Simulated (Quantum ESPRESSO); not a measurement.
# SiC (Moissanite 3C) (F-43m) in Quantum ESPRESSO: further runs

The runs below take SiC (Moissanite 3C) through phonons, with PBE+D2, PBE+D3(BJ), rPW86PBE+rVV10.

All numbers are computed with Quantum ESPRESSO 7.5; they aren't measurements. Logs are shortened: lines on timing, memory, paths and dates and some standing lists are left out, and cuts for length are marked.

**Experimental background.**

“Infrared properties of SiC particles”, 1999, arxiv:astro-ph/9903031 quotes, for a bulk crystal of SiC: high-frequency dielectric constant 6.49.

How close the calculation comes is told below.

### Step 1. The structure

It takes space group F-43m (No. 216, cubic). The conventional cell has a = 4.358 Å, b = 4.358 Å, c = 4.358 Å, α = 90.00°, β = 90.00°, γ = 90.00°. Around Si (site symmetry -43m) lie 4 C at 1.89 Å. C (site symmetry -43m) has 4 Si at 1.89 Å as nearest neighbours.

### Step 2. Phonons, PBE+D2

pw.in

```
&CONTROL
  calculation = 'scf'
  prefix = 'pwscf'
  outdir = './tmp'
  pseudo_dir = './pseudo'
  tprnfor = .true.
  tstress = .true.
  disk_io = 'low'
/
&SYSTEM
  ibrav = 0
  nat = 2
  ntyp = 2
  ecutwfc = 82
  nbnd = 9
  occupations = 'smearing'
  smearing = 'fd'
  degauss = 0.00367493
  vdw_corr = 'grimme-d2'
/
&ELECTRONS
  conv_thr = 4d-10
  electron_maxstep = 120
  mixing_beta = 0.5
/
ATOMIC_SPECIES
Si    28.0850 Si.upf
C     12.0110 C.upf
CELL_PARAMETERS angstrom
   0.0000000000    2.1790000000    2.1790000000
   2.1790000000    0.0000000000    2.1790000000
   2.1790000000    2.1790000000    0.0000000000
ATOMIC_POSITIONS crystal
Si     0.0000000000    0.0000000000    0.0000000000
C      0.7500000000    0.7500000000    0.7500000000
K_POINTS automatic
6 6 6 1 1 1
```

relax.in

```
&CONTROL
  calculation = 'vc-relax'
  prefix = 'pwscf'
  outdir = './tmp'
  pseudo_dir = './pseudo'
  tprnfor = .true.
  tstress = .true.
  disk_io = 'low'
  nstep = 40
  forc_conv_thr = 0.0001
  etot_conv_thr = 1d-06
/
&SYSTEM
  ibrav = 0
  nat = 2
  ntyp = 2
  ecutwfc = 82
  nbnd = 9
  occupations = 'smearing'
  smearing = 'fd'
  degauss = 0.00367493
  vdw_corr = 'grimme-d2'
/
&ELECTRONS
  conv_thr = 4d-10
  electron_maxstep = 120
  mixing_beta = 0.5
/
&IONS
  ion_dynamics = 'bfgs'
/
&CELL
  cell_dynamics = 'bfgs'
  press = 0
  press_conv_thr = 0.2
/
ATOMIC_SPECIES
Si    28.0850 Si.upf
C     12.0110 C.upf
CELL_PARAMETERS angstrom
   0.0000000000    2.1790000000    2.1790000000
   2.1790000000    0.0000000000    2.1790000000
   2.1790000000    2.1790000000    0.0000000000
ATOMIC_POSITIONS crystal
Si     0.0000000000    0.0000000000    0.0000000000
C      0.7500000000    0.7500000000    0.7500000000
K_POINTS automatic
6 6 6 1 1 1
```

scf2.in

```
&CONTROL
  calculation = 'scf'
  prefix = 'pwscf'
  outdir = './tmp'
  pseudo_dir = './pseudo'
  tprnfor = .true.
  tstress = .true.
  disk_io = 'low'
/
&SYSTEM
  ibrav = 0
  nat = 2
  ntyp = 2
  ecutwfc = 82
  nbnd = 9
  occupations = 'fixed'
  vdw_corr = 'grimme-d2'
/
&ELECTRONS
  conv_thr = 1d-13
  electron_maxstep = 120
  mixing_beta = 0.5
  startingpot = 'file'
  startingwfc = 'file'
/
ATOMIC_SPECIES
Si    28.0850 Si.upf
C     12.0110 C.upf
CELL_PARAMETERS angstrom
   0.0000000000    2.1772506853    2.1772506853
   2.1772506853    0.0000000000    2.1772506853
   2.1772506853    2.1772506853    0.0000000000
ATOMIC_POSITIONS crystal
Si     0.0000000000    0.0000000000    0.0000000000
C      0.7500000000    0.7500000000    0.7500000000
K_POINTS automatic
6 6 6 1 1 1
```

ph.in

```
phonons of SiC
&INPUTPH
  prefix = 'pwscf'
  outdir = './tmp'
  tr2_ph = 1d-16
  fildyn = 'dyn'
  niter_ph = 60
  alpha_mix(1) = 0.7
  epsil = .true.
/
0.0000000000 0.0000000000 0.0000000000
```

dynmat.in

```
&INPUT
  fildyn = 'dyn'
  asr = 'crystal'
  lperm = .true.
  filout = 'dynmat.disp'
  fileig = 'dynmat.eig'
/
```

dynmat_lo.in

```
&INPUT
  fildyn = 'dyn'
  asr = 'crystal'
  filout = 'dynmat_lo.disp'
  fileig = 'dynmat_lo.eig'
  q(1) = 0
  q(2) = 0
  q(3) = 1
/
```

Potentials or basis: PseudoDojo 0.4.1 SR PBE standard.

Run with:

```sh
OMP_NUM_THREADS=1 pw.x -in pw.in > pw.out
OMP_NUM_THREADS=1 pw.x -in relax.in > relax.out
OMP_NUM_THREADS=1 pw.x -in scf2.in > scf2.out
OMP_NUM_THREADS=1 ph.x -in ph.in > ph.out
OMP_NUM_THREADS=1 dynmat.x -in dynmat.in > dynmat.out
OMP_NUM_THREADS=1 dynmat.x -in dynmat_lo.in > dynmat_lo.out
```

pw.out:

```text
This program is part of the open-source Quantum ESPRESSO suite
     for quantum simulation of materials; please cite
         "P. Giannozzi et al., J. Phys.:Condens. Matter 21 395502 (2009);
         "P. Giannozzi et al., J. Phys.:Condens. Matter 29 465901 (2017);
         "P. Giannozzi et al., J. Chem. Phys. 152 154105 (2020);
     in publications or presentations arising from this work. More details at

     Message from routine setup:
     using ibrav=0 with symmetry is DISCOURAGED, use correct ibrav instead

     G-vector sticks info
     --------------------
     sticks:   dense  smooth     PW     G-vecs:    dense   smooth      PW
     Sum         769     769    241                14067    14067    2421

     Using Slab Decomposition

     bravais-lattice index     =            0
     lattice parameter (alat)  =       5.8233  a.u.
     unit-cell volume          =     139.6363 (a.u.)^3
     number of atoms/cell      =            2
     number of atomic types    =            2
     number of electrons       =         8.00
     number of Kohn-Sham states=            9
     kinetic-energy cutoff     =      82.0000  Ry
     charge density cutoff     =     328.0000  Ry
     scf convergence threshold =      4.0E-10
     mixing beta               =       0.5000
     number of iterations used =            8  plain     mixing
     Exchange-correlation= PBE
                           (   1   4   3   4   0   0   0)

     celldm(1)=   5.823326  celldm(2)=   0.000000  celldm(3)=   0.000000
     celldm(4)=   0.000000  celldm(5)=   0.000000  celldm(6)=   0.000000

     crystal axes: (cart. coord. in units of alat)
               a(1) = (   0.000000   0.707107   0.707107 )
               a(2) = (   0.707107   0.000000   0.707107 )
               a(3) = (   0.707107   0.707107   0.000000 )

     reciprocal axes: (cart. coord. in units 2 pi/alat)
               b(1) = ( -0.707107  0.707107  0.707107 )
               b(2) = (  0.707107 -0.707107  0.707107 )
               b(3) = (  0.707107  0.707107 -0.707107 )

     PseudoPot. # 1 for Si read from file:
     Si.upf
     Pseudo is Norm-conserving + core correction, Zval =  4.0
     Generated using ONCVPSP code by D. R. Hamann
     Using radial grid of 1510 points,  6 beta functions with:
                l(1) =   0
                l(2) =   0
                l(3) =   1
                l(4) =   1
                l(5) =   2
                l(6) =   2

     PseudoPot. # 2 for C  read from file:
     C.upf
     Pseudo is Norm-conserving + core correction, Zval =  4.0
     Generated using ONCVPSP code by D. R. Hamann
     Using radial grid of 1248 points,  4 beta functions with:
                l(1) =   0
                l(2) =   0
                l(3) =   1
                l(4) =   1

     atomic species   valence    mass     pseudopotential
     Si                4.00    28.08500     Si( 1.00)
     C                 4.00    12.01100     C ( 1.00)

     24 Sym. Ops. (no inversion) found

   Cartesian axes

     site n.     atom                  positions (alat units)
         1        Si     tau(   1) = (   0.0000000   0.0000000   0.0000000  )
         2        C      tau(   2) = (   1.0606602   1.0606602   1.0606602  )

     -------------------------------------------------
     Parameters for Dispersion (Grimme-D2) Correction:
     -------------------------------------------------
       atom      VdW radius       C_6

        Si         3.243        320.200
        C          2.744         60.710

     number of k points=    28  Fermi-Dirac smearing, width (Ry)=  0.0037
                       cart. coord. in units 2pi/alat
        k(    1) = (   0.0589256   0.0589256   0.0589256), wk =   0.0185185
        k(    2) = (   0.1767767   0.1767767  -0.0589256), wk =   0.0555556
        k(    3) = (   0.2946278   0.2946278  -0.1767767), wk =   0.0555556
        k(    4) = (  -0.2946278  -0.2946278   0.4124790), wk =   0.0555556
        k(    5) = (  -0.1767767  -0.1767767   0.2946278), wk =   0.0555556
        k(    6) = (  -0.0589256  -0.0589256   0.1767767), wk =   0.0555556
[... 20 lines left out ...]
        k(   27) = (   0.2946278   0.2946278   0.2946278), wk =   0.0185185
        k(   28) = (  -0.2946278  -0.2946278   0.8838835), wk =   0.0555556

     Dense  grid:    14067 G-vectors     FFT dimensions: (  36,  36,  36)

     Initial potential from superposition of free atoms

     starting charge       7.9993, renormalised to       8.0000
     Starting wfcs are    8 randomized atomic wfcs +    1 random wfcs

     Self-consistent Calculation

     iteration #  1     ecut=    82.00 Ry     beta= 0.50
     Davidson diagonalization with overlap
     ethr =  1.00E-02,  avg # of iterations =  5.9

     total energy              =     -20.46841012 Ry
     estimated scf accuracy    <       0.43923558 Ry

     iteration #  2     ecut=    82.00 Ry     beta= 0.50
     Davidson diagonalization with overlap
     ethr =  5.49E-03,  avg # of iterations =  1.7

     total energy              =     -20.57257736 Ry
     estimated scf accuracy    <       0.02295496 Ry

     iteration #  3     ecut=    82.00 Ry     beta= 0.50
     Davidson diagonalization with overlap
     ethr =  2.87E-04,  avg # of iterations =  2.5

     total energy              =     -20.57588465 Ry
     estimated scf accuracy    <       0.00318072 Ry

     iteration #  4     ecut=    82.00 Ry     beta= 0.50
     Davidson diagonalization with overlap
     ethr =  3.98E-05,  avg # of iterations =  1.7

     total energy              =     -20.57603123 Ry
     estimated scf accuracy    <       0.00027707 Ry

     iteration #  5     ecut=    82.00 Ry     beta= 0.50
     Davidson diagonalization with overlap
     ethr =  3.46E-06,  avg # of iterations =  4.0

     total energy              =     -20.57610213 Ry
     estimated scf accuracy    <       0.00000913 Ry

     iteration #  6     ecut=    82.00 Ry     beta= 0.50
     Davidson diagonalization with overlap
     ethr =  1.14E-07,  avg # of iterations =  1.8

     total energy              =     -20.57610461 Ry
     estimated scf accuracy    <       0.00000050 Ry

     iteration #  7     ecut=    82.00 Ry     beta= 0.50
     Davidson diagonalization with overlap
     ethr =  6.23E-09,  avg # of iterations =  1.8

     total energy              =     -20.57610465 Ry
     estimated scf accuracy    <       0.00000007 Ry

     iteration #  8     ecut=    82.00 Ry     beta= 0.50
     Davidson diagonalization with overlap
     ethr =  9.32E-10,  avg # of iterations =  2.0

     total energy              =     -20.57610467 Ry
     estimated scf accuracy    <          1.2E-09 Ry

     iteration #  9     ecut=    82.00 Ry     beta= 0.50
     Davidson diagonalization with overlap
     ethr =  1.46E-11,  avg # of iterations =  2.8

     End of self-consistent calculation

          k = 0.0589 0.0589 0.0589 (  1777 PWs)   bands (ev):

    -5.7783   8.7668   9.3993   9.3993  15.9617  16.9570  16.9822  16.9822
    23.2820

          k = 0.1768 0.1768-0.0589 (  1764 PWs)   bands (ev):

    -5.0651   6.4682   8.2637   9.2823  16.1297  17.2102  17.2691  18.3732
    21.3849

          k = 0.2946 0.2946-0.1768 (  1752 PWs)   bands (ev):

    -3.4171   2.8227   7.7754   8.6755  15.4792  16.8332  17.1401  19.7461
    23.1798

          k =-0.2946-0.2946 0.4125 (  1745 PWs)   bands (ev):

    -2.3191   1.1585   7.9004   8.2333  15.1405  16.4126  17.1754  20.0888
    24.7840

          k =-0.1768-0.1768 0.2946 (  1754 PWs)   bands (ev):

    -4.0435   3.9917   8.2763   8.4808  15.3425  16.8999  17.9008  19.0372
    22.3075

          k =-0.0589-0.0589 0.1768 (  1764 PWs)   bands (ev):

    -5.4188   7.6714   8.8156   9.0651  15.8806  16.7186  17.8164  17.9018
    21.2220

          k = 0.2946 0.0589 0.0589 (  1762 PWs)   bands (ev):

    -4.7108   6.4017   8.0043   8.1219  14.6054  16.7333  18.7052  19.1055
    20.9340

          k = 0.4125 0.1768-0.0589 (  1743 PWs)   bands (ev):

    -3.3703   4.1828   6.4668   7.5949  14.1454  16.8595  18.5034  20.1629
    22.5537

          k =-0.1768-0.4125 0.5303 (  1754 PWs)   bands (ev):

    -1.7401   1.7621   5.7371   7.2567  14.3447  17.2339  19.4980  20.3592
    23.0344

          k =-0.0589-0.2946 0.4125 (  1756 PWs)   bands (ev):

    -2.7802   3.2274   5.5751   7.9275  15.1459  17.1214  18.8885  19.6221
    22.4742

          k = 0.0589-0.1768 0.2946 (  1754 PWs)   bands (ev):

    -4.3709   5.2614   7.3706   8.7165  15.5036  17.2138  18.0837  18.5359
    21.4185

          k = 0.5303 0.0589 0.0589 (  1739 PWs)   bands (ev):

    -2.4029   3.4949   6.2394   6.6977  11.9474  14.7409  21.7625  21.9742
    23.4846

          k =-0.0589-0.5303 0.6482 (  1742 PWs)   bands (ev):

    -1.0157   2.2264   4.9107   6.1115  12.5550  15.8195  21.1323  22.8691
    23.2801

          k = 0.0589-0.4125 0.5303 (  1748 PWs)   bands (ev):

    -1.2747   2.2600   4.2829   6.8946  13.8970  18.1636  19.9345  20.9301
    22.3240

          k = 0.1768-0.2946 0.4125 (  1754 PWs)   bands (ev):

    -2.5754   2.0075   6.9718   8.0348  15.1477  16.4777  18.1942  20.0975
    23.4231

          k =-0.6482 0.0589 0.0589 (  1744 PWs)   bands (ev):

    -1.1399   2.0585   5.8234   6.4086  11.3319  14.3183  23.0173  23.0331
    23.9873

          k =-0.5303 0.1768-0.0589 (  1744 PWs)   bands (ev):

    -2.1506   3.1774   5.5697   6.5779  13.0889  16.1762  19.7937  21.8166
    23.3920

          k =-0.4125 0.0589 0.0589 (  1747 PWs)   bands (ev):

    -3.6823   5.0301   7.0580   7.2510  13.1265  15.5994  20.1752  20.5535
    22.2487

          k = 0.1768 0.1768 0.1768 (  1760 PWs)   bands (ev):

    -4.7190   5.1987   8.8874   8.8874  15.4827  17.4070  17.4070  18.8425
    22.6370

          k = 0.2946 0.2946 0.0589 (  1753 PWs)   bands (ev):

    -3.7100   4.1324   6.4411   8.7564  15.8918  17.3162  17.8031  19.0702
    21.4347

          k =-0.2946-0.2946 0.6482 (  1755 PWs)   bands (ev):

    -2.0077   2.5182   4.7733   7.8273  14.1972  18.5028  19.0871  20.3437
    23.1144

          k =-0.1768-0.1768 0.5303 (  1747 PWs)   bands (ev):

    -1.9655   2.4283   5.5365   7.1836  13.2284  17.4730  19.9877  19.9879
    23.4402

          k = 0.4125 0.1768 0.1768 (  1754 PWs)   bands (ev):

    -3.0849   3.0412   7.1767   7.6594  14.2826  17.4124  18.7949  18.9867
    22.9654

          k =-0.1768-0.4125 0.7660 (  1748 PWs)   bands (ev):

    -1.7157   2.6359   4.8856   6.5737  14.5767  17.5202  18.6312  21.3620
    22.7399

          k =-0.0589-0.2946 0.6482 (  1752 PWs)   bands (ev):

    -0.8765   2.4075   4.3590   5.5612  14.2714  17.8805  19.1407  20.9076
    23.2653

          k =-0.7660 0.1768 0.1768 (  1743 PWs)   bands (ev):

    -1.0481   2.2183   4.1835   6.9288  12.6776  17.2990  21.1207  21.4524
    22.9028

          k = 0.2946 0.2946 0.2946 (  1754 PWs)   bands (ev):

    -2.8912   1.7148   8.4936   8.4936  14.9895  16.8484  16.8484  19.5476
    25.3401

          k =-0.2946-0.2946 0.8839 (  1752 PWs)   bands (ev):

    -2.0257   1.4795   6.4049   7.9802  14.6450  17.2305  18.0434  20.6661
    24.1730

     the Fermi energy is    10.3612 ev

!    total energy              =     -20.57610467 Ry
     estimated scf accuracy    <          1.5E-10 Ry
     smearing contrib. (-TS)   =      -0.00000000 Ry
     internal energy E=F+TS    =     -20.57610467 Ry

     The total energy is F=E-TS. E is the sum of the following terms:
     one-electron contribution =       5.61537793 Ry
     hartree contribution      =       2.33367910 Ry
     xc contribution           =      -7.55792393 Ry
     ewald contribution        =     -20.93122177 Ry
     Dispersion Correction     =      -0.03601600 Ry

     convergence has been achieved in   9 iterations

     Forces acting on atoms (cartesian axes, Ry/au):

     atom    1 type  1   force =     0.00000000   -0.00000000   -0.00000000
     atom    2 type  2   force =     0.00000000    0.00000000   -0.00000000

     Total force =     0.000000     Total SCF correction =     0.000000

     Computing stress (Cartesian axis) and pressure

          total   stress  (Ry/bohr**3)                   (kbar)     P=       -5.25
  -0.00003569  -0.00000000   0.00000000           -5.25       -0.00        0.00
  -0.00000000  -0.00003569   0.00000000           -0.00       -5.25        0.00
  -0.00000000   0.00000000  -0.00003569           -0.00        0.00       -5.25

=------------------------------------------------------------------------------=
   JOB DONE.
=------------------------------------------------------------------------------=
```

It took 1.8 min on 1 thread of Intel Xeon Platinum 8488C (Sapphire Rapids), shared host; peak memory 0.06 GiB.

What came out:

* Free energy: -279.9522 eV
* Relaxed volume: 10.32 Å³/atom
* Relaxed cell: a = 3.079 Å, b = 3.079 Å, c = 3.079 Å, α = 60.00°, β = 60.00°, γ = 60.00°
* Space group after relaxing (to 0.05 Å): F-43m (No. 216)
* Pressure after relaxing: 0.0 GPa
* Electronic dielectric tensor (diagonal): 6.92
* Born charges (mean of the diagonal): Si +2.70; C -2.70 e
* Highest phonon frequency at Γ, LO-TO splitting left out: 793 cm⁻¹
* Static dielectric tensor (diagonal): 10.21

Final structure:
```
Si C
1.0
     0.00000    2.17725    2.17725
     2.17725    0.00000    2.17725
     2.17725    2.17725    0.00000
Si C
1 1
Direct
  0.00000 0.00000 0.00000
  0.75000 0.75000 0.75000
```

Phonon frequencies in cm⁻¹ (negative: imaginary):
| q point | frequencies |
| --- | --- |
| (0.000, 0.000, 0.000) | 1 1 1 793 793 793 |

Electronic dielectric tensor:
```
6.92 0.00 0.00
0.00 6.92 0.00
0.00 0.00 6.92
```

Born effective charge tensors (e):
atom 1, Si
```
2.70 0.00 0.00
0.00 2.70 0.00
0.00 0.00 2.70
```
atom 2, C
```
-2.70  0.00  0.00
 0.00 -2.70  0.00
 0.00  0.00 -2.70
```

Optical modes at Γ, degenerate ones joined, polar ones without the macroscopic field:
```tsv
cm⁻¹	components	symmetry	active in	IR intensity, summed ((D/Å)²/amu)
793	3	T2	IR and Raman	60.08
```

Zone-centre frequencies without and with the macroscopic field along z (cm⁻¹):
```
                optical modes in rising order
       without                    793 793 793
with the field                    793 793 963
```

Static dielectric tensor, electrons and zone-centre modes:
```
10.21  0.00  0.00
 0.00 10.21  0.00
 0.00  0.00 10.21
```

(Part 1 of 3 ends here.)
